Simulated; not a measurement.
## What DFT gives for Li3P

```xyz
8
Lattice="4.3166 0.0000 0.0000 -2.1583 3.7383 0.0000 0.0000 0.0000 7.6725" Properties=species:S:1:pos:R:3 pbc="T T T"
P    -0.0002    2.4923    1.9181
P     2.1581    1.2460    5.7544
Li    0.0000    0.0000    1.9181
Li    0.0000    0.0000    5.7544
Li   -0.0002    2.4923    4.4731
Li    2.1581    1.2460    0.6368
Li   -0.0002    2.4923    7.0357
Li    2.1583    1.2464    3.1994
```

Method: r2SCAN, no spin polarisation; PAW, plane waves to 500 eV, 7×7×4 Γ-centred mesh, fermi-dirac occupations (width 0.1 eV), atoms fixed.

(1) Is it stable against the elements?

(2) Are the atoms at rest?

(3) Describe some of the short contacts.

(4) What does the stress say?

(5) Give the Bader charges.

(6) Metal or insulator? Give the gap.

Origin: a database entry at a rescaled volume. Caveats: the mesh misses a band edge that the path finds.

Results:

(1) -0.79 eV an atom against the elements' usual phases (free molecules for gases, crystals otherwise, with no correction for O₂ or N₂), so it is bound against them; other compounds may still compete. Relaxing would lower it.

(2) Nearly at rest: the largest force is 0.017 eV/Å.

(3) P–Li at 2.49 Å: least valence density 0.14 e/Å³ and ELF 0.06 there, a closed-shell (ionic or weak) contact. Li–Li at 2.56 Å: least valence density 0.05 e/Å³ and ELF 0.07 there, a closed-shell (ionic or weak) contact. These are pseudo-fields; inside the PAW spheres they differ from the all-electron ones.

(4) The pressure is -2.1 GPa (compression positive), so with the atoms held at these fractions the cell would first shrink.

(5) Bader charges in e: Li +0.86, P -2.58. In the mean Li gives up most and P takes most.

(6) The gap is 1.18 eV, indirect (the least direct gap found is 2.57 eV).

Cost: the run behind this (8 atoms in its input) took 74 s (wall time) on one thread (processor not recorded). The program was a development build.
